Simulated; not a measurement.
The cell is an 8-atom cell of HfS3 (P2_1/m) from a materials database; cell and atoms were relaxed with r2SCAN+rVV10. Space group P2_1/m (No. 11), monoclinic; conventional cell a = 5.104 Å, b = 3.597 Å, c = 8.985 Å, β = 97.4°, 20.44 Å³ an atom. Hf has 8 S at 2.58–2.71 Å; S has 1 S at 2.08 Å and 2 Hf at 2.60 Å; S has 4 Hf at 2.58–2.71 Å; S has 1 S at 2.08 Å and 2 Hf at 2.59 Å.

```cif
data_structure
_symmetry_space_group_name_H-M 'P2_1/m'
_symmetry_Int_Tables_number 11
_cell_length_a 5.1036
_cell_length_b 3.5972
_cell_length_c 8.9846
_cell_angle_alpha 90.000
_cell_angle_beta 97.435
_cell_angle_gamma 90.000
_cell_volume 163.56
loop_
_atom_site_label
_atom_site_type_symbol
_atom_site_symmetry_multiplicity
_atom_site_Wyckoff_symbol
_atom_site_fract_x
_atom_site_fract_y
_atom_site_fract_z
_atom_site_occupancy
Hf1 Hf 2 e 0.28505 0.75000 0.65473 1
S1 S 2 e 0.87675 0.75000 0.16991 1
S2 S 2 e 0.23768 0.25000 0.44668 1
S3 S 2 e 0.53020 0.25000 0.82764 1
```

4 runs of the program on this cell differ in the functional (and in the settings that go with it). Levels are in eV from each run's valence top; v1 is the last filled band, c1 the first empty one.

Run A, mean stress +0.7 GPa (compression positive):
```
point     v4     v3     v2     v1    c1    c2
    Γ  -0.45  -0.32  -0.15  -0.02  2.01  2.80
    Z  -2.02  -2.02  -0.93  -0.93  4.65  4.65
    D  -2.12  -2.12  -0.92  -0.92  4.70  4.70
```

Run B, mean stress +0.6 GPa (compression positive):
```
point     v4     v3     v2     v1    c1    c2
    Γ  -0.46  -0.33  -0.15  -0.01  2.72  3.52
    Z  -2.05  -2.05  -0.95  -0.95  5.38  5.38
    D  -2.16  -2.16  -0.94  -0.94  5.43  5.43
```

Run C, mean stress +1.0 GPa (compression positive):
```
point     v4     v3     v2     v1    c1    c2
    Γ  -0.41  -0.28  -0.15  -0.03  1.49  2.18
    Z  -1.87  -1.87  -0.83  -0.83  4.02  4.02
    D  -1.95  -1.95  -0.83  -0.83  4.06  4.06
```

Run D, mean stress -4.1 GPa (compression positive):
```
point     v4     v3     v2     v1    c1    c2
    Γ  -0.47  -0.33  -0.12  -0.06  0.96  1.65
    Z  -1.83  -1.83  -0.87  -0.87  3.46  3.46
    D  -1.94  -1.94  -0.86  -0.86  3.50  3.50
```

Question: Match the runs to LDA, r2SCAN, HSE06, PBE0.

Answer: A is HSE06, B is PBE0, C is r2SCAN, D is LDA. In order of the gap: LDA 0.91, r2SCAN 1.45, HSE06 1.98, PBE0 2.70 eV.

The values are computed, spin-unpolarised, and not measurements.

No spin-orbit coupling is included; it can move band edges with weight on the heavy atoms by tenths of an eV.

The program warns that its thresholds are loose for a hybrid's stress.

The meshes of the hybrids are coarse, so their gaps aren't converged to the digits shown.

Time and hardware: 7 timed runs behind this (inputs of 8 atoms) took 24 s to 6.2 min of wall time each (median 1.9 min), on 4 threads of AMD EPYC (Zen 3). Among them: LDA single point, 24 s; PBE band structure, 35 s; r2SCAN single point, 52 s; r2SCAN+rVV10 relaxation, 4.9 min; PBE0 single point, 5.3 min; HSE06 single point, 6.2 min. Launch command: `dft run input.yaml --threads 4 --pin off --max-ram 7372MiB --backend cpu --events-out ev --progress --plain --runs-dir out`. This isn't a like-for-like benchmark. The hosts were shared with other jobs. The program was a development build.
